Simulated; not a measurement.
Runs of the program on O. The structure is trigonal, space group R-3m (No. 166). The conventional cell has a = 3.350 Å, b = 3.350 Å, c = 11.196 Å, α = 90.00°, β = 90.00°, γ = 120.00°. O (site symmetry 3m) is surrounded by 1 O at 1.22 Å. The real solid is made of molecules; this cell is a model form.

| task | level | potentials or basis | cell | k mesh | cutoff (eV) | smearing | basis error allowed | mesh quality | gap on the mesh (eV) | pressure (GPa) | largest force (eV/Å) |
| --- | --- | --- | --- | --- | --- | --- | --- | --- | --- | --- | --- |
| single point | BLYP+D3(BJ) | all-electron LAPW, scalar-relativistic | volume scaled by 1.15 | 9 × 9 × 9 | 801 | fermi-dirac 0.1 eV | 0.001 eV/atom | not flagged | none | -6.4 | (a) |
| single point | HSE03 | all-electron PAW datasets made for the crystal | as given | 5 × 5 × 5 | 1050 | gaussian 0.01 eV | - | coarse | none | -7.4 | 2.27 |
| single point | RPBE | all-electron LAPW, scalar-relativistic | as given | 9 × 9 × 9 | 870 | gaussian 0.02 eV | 0.001 eV/atom | not flagged | none | -1.4 | 0.09 |
| single point | RPBE | all-electron LAPW, scalar-relativistic | as given | 9 × 9 × 9 | 870 | gaussian 0.05 eV | 0.001 eV/atom | not flagged | none | -1.4 | 0.09 |
| density of states | r2SCAN | all-electron LAPW, scalar-relativistic | as given | 9 × 9 × 9 | 871 | gaussian 0.1 eV | 0.001 eV/atom | not flagged | none | (b) | 1.15 |

Alike in all rows: no spin polarisation.

Task: Fill in the values left out.

Result: (a) 2.83; (b) -5.6.

Caveats: some runs use coarse meshes; spin is off for a triplet molecule; forces of over 1 eV/Å show positions far from the minimum, so gaps and moduli don't describe the material at rest (some runs); pairwise dispersion overbinds metals, which lowers pressure and volume (some runs); the k mesh is thin for a metal, which can move the energy by tens of meV per atom (some runs).

A gap of «none» marks a metal or a gap under the smearing width.

The runs don't all hold the same shells in valence.

Runs at the PBE level aren't shown here.

Timing: 5 timed runs behind this (inputs of 2 atoms) took 45 s to 4.1 min of wall time each (median 53 s), on one thread of Intel Xeon at 2.7 GHz. Of these: RPBE single point (2 runs), 50 to 53 s each; BLYP+D3(BJ) single point, 70 s; HSE03 single point, 4.1 min. Launch command: `dft run input.yaml --threads 1 --pin off --max-ram 3072MiB --backend cpu --events-out ev --progress --plain --runs-dir out`. This isn't a like-for-like benchmark. The hosts were shared with other jobs. The program was a development build.
